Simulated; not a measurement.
The system is TaCuN2.

```xyz
4
Lattice="1.5680 0.9053 5.8127 -1.5680 0.9053 5.8127 0.0000 -1.8106 5.8127" Properties=species:S:1:pos:R:3 pbc="T T T"
Ta    0.0000    0.0000    8.7190
Cu    0.0000    0.0000    0.0000
N     0.0000    0.0000   15.3629
N     0.0000    0.0000    2.0751
```

Base run:

```yaml
Program: an electronic-structure code
Functional: PBEsol
Potentials_or_basis: all-electron LAPW, scalar-relativistic
Cutoff: 414 eV
Density_cutoff: 1658 eV
Basis_error_allowed: 0.002 eV/atom
k_mesh: 10 × 10 × 10
Occupations: fermi-dirac, width 0.05 eV
Spin: no spin polarisation
Hubbard_terms: Cu d U = 8 eV, Ta d U = 8 eV
```

Its results: band gap on the k mesh 1.43 eV, indirect (least direct gap 1.87 eV); pressure 26.2 GPa; largest force 6.095 eV/Å.

Question: The run is repeated on the same cell with these changes: hubbard terms from Cu d U = 8 eV, Ta d U = 8 eV to Cu d U = 6 eV, Ta d U = 6 eV. What comes out?

Answer: Band gap on the k mesh 1.32 eV, indirect (least direct gap 1.86 eV); pressure 23.6 GPa; largest force 6.152 eV/Å.

Caveats: U is the effective U less J, on atomic orbitals that reach past the spheres; spin-orbit coupling is left out, which moves the levels of the heavy elements; forces of over 1 eV/Å show positions far from the minimum, so gaps and moduli don't describe the material at rest.

A k mesh can miss the band edges.

Not every run made on this cell is shown here.

Timing: of two timed runs behind this (inputs of 4 atoms), the shorter needed 1.7 min of wall time and the longer 1.8 min, on 2 threads of Arm Neoverse V1. Launch command: `dft run input.yaml --threads 2 --pin off --max-ram 8192MiB --backend cpu --events-out ev --progress --plain --runs-dir out`. The hosts were shared, and the program was a development build.
